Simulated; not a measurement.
Cd₂TeSe (R3m) from a database of computed structures, relaxed with r2SCAN. Space group R3m (No. 160), trigonal; a = 4.491 Å, c = 21.990 Å in the conventional setting, 32.00 Å³ an atom. Cd has 1 Se at 2.65 Å and 3 Te at 2.80 Å; Cd has 3 Se at 2.71 Å and 1 Te at 2.84 Å; Te has 4 Cd at 2.80–2.84 Å; Se has 4 Cd at 2.65–2.71 Å.

The axes x, y and z are those of this cell:
```
Cd Te Se
1.0
     2.24534    1.29635    7.33011
    -2.24534    1.29635    7.33011
     0.00000   -2.59269    7.33011
Cd Te Se
2 1 1
Direct
  0.00526 0.00526 0.00526
  0.49487 0.49487 0.49487
  0.62394 0.62394 0.62394
  0.12592 0.12592 0.12592
```

Unstrained: r2SCAN gives a direct gap of 0.643 eV at Γ. HSE06 gives a direct gap of 1.035 eV at Γ. Meshes: r2SCAN 6×6×6, HSE06 4×4×4. Strains are changes of length per length. After each strain the atoms were relaxed again with r2SCAN within the symmetry that the strain leaves, so tilts or polar shifts that break it weren't tested; points keep the names that they have in the unstrained zone. Calculated for a static, non-magnetic cell.

**Question.** Apply uniaxial +4.23 % along x, other directions held. How far does the gap move, against the unstrained cell?

**Answer.** r2SCAN: the gap goes from 0.643 to 0.538 eV (-0.105 eV); with r2SCAN the top three valence levels at Γ, grouped 2+1 from the top over 299 meV, become 1+1+1 over 267 meV. HSE06: the gap goes from 1.035 to 0.915 eV (-0.120 eV). The r2SCAN energy rises by 12.0 meV an atom.

**Question.** Apply uniaxial -0.59 % along y, other directions held. How far does the gap move, against the unstrained cell?

**Answer.** r2SCAN: the gap goes from 0.643 to 0.632 eV (-0.011 eV); with r2SCAN the top three valence levels at Γ, grouped 2+1 from the top over 299 meV, become 1+1+1 over 332 meV. HSE06: the gap goes from 1.035 to 1.026 eV (-0.009 eV). The r2SCAN energy rises by 0.2 meV an atom.

**Question.** Apply biaxial -5.13 % in x and y, z held. How far does the gap move, against the unstrained cell?

**Answer.** r2SCAN: the gap goes from 0.643 to 0.653 eV (+0.010 eV); with r2SCAN the top three valence levels at Γ, grouped 2+1 from the top over 299 meV, become 2+1 over 718 meV. HSE06: the gap goes from 1.035 to 1.061 eV (+0.026 eV). The r2SCAN energy rises by 59.4 meV an atom.

**Question.** For epitaxial +5.19 % in the xy plane, how far does the free direction move, and what happens to the gap?

**Answer.** The normal strain at zero normal stress is -4.24 %, 0.82 of the in-plane strain with the sign turned. r2SCAN: the gap goes from 0.643 to 0.677 eV (+0.034 eV); it turns from direct (Γ) to indirect ((-0.042, -0.005, 0.036) → Γ); with r2SCAN the top three valence levels at Γ, grouped 2+1 from the top over 299 meV, become 1+2 over 23 meV. HSE06: the gap goes from 1.035 to 1.029 eV (-0.006 eV); it turns from direct (Γ) to indirect ((-0.042, -0.005, 0.036) → Γ); least and direct gap lie within 0.04 eV, so its kind isn't settled.

No spin-orbit coupling is included; it can move band edges with weight on the heavy atoms by tenths of an eV.

Where an edge lies off the special points, it is a point of the mesh or the k point where a search put PBE's edge or least direct gap, reused for the other functionals, whose own edges may lie a little apart.

Coordinates of k points refer to the reciprocal vectors of the primitive cell of the runs.

The splittings at Γ are without spin-orbit coupling, which regroups them where it is of like size or larger.

Wall time of the runs with 4 atoms in the input: r2SCAN single point (5 runs), 3.6 to 7.2 s each; HSE06 single point (5 runs), 44 to 60 s each. They ran on 4 threads of AMD EPYC 9R45 (Zen 5). Launch command: `dft run input.yaml --threads 4 --pin off --max-ram 4608MiB --backend cpu --events-out ev --progress --plain --runs-dir out`. This isn't a like-for-like benchmark. The hosts were shared, so the times are rough. The program was a development build.
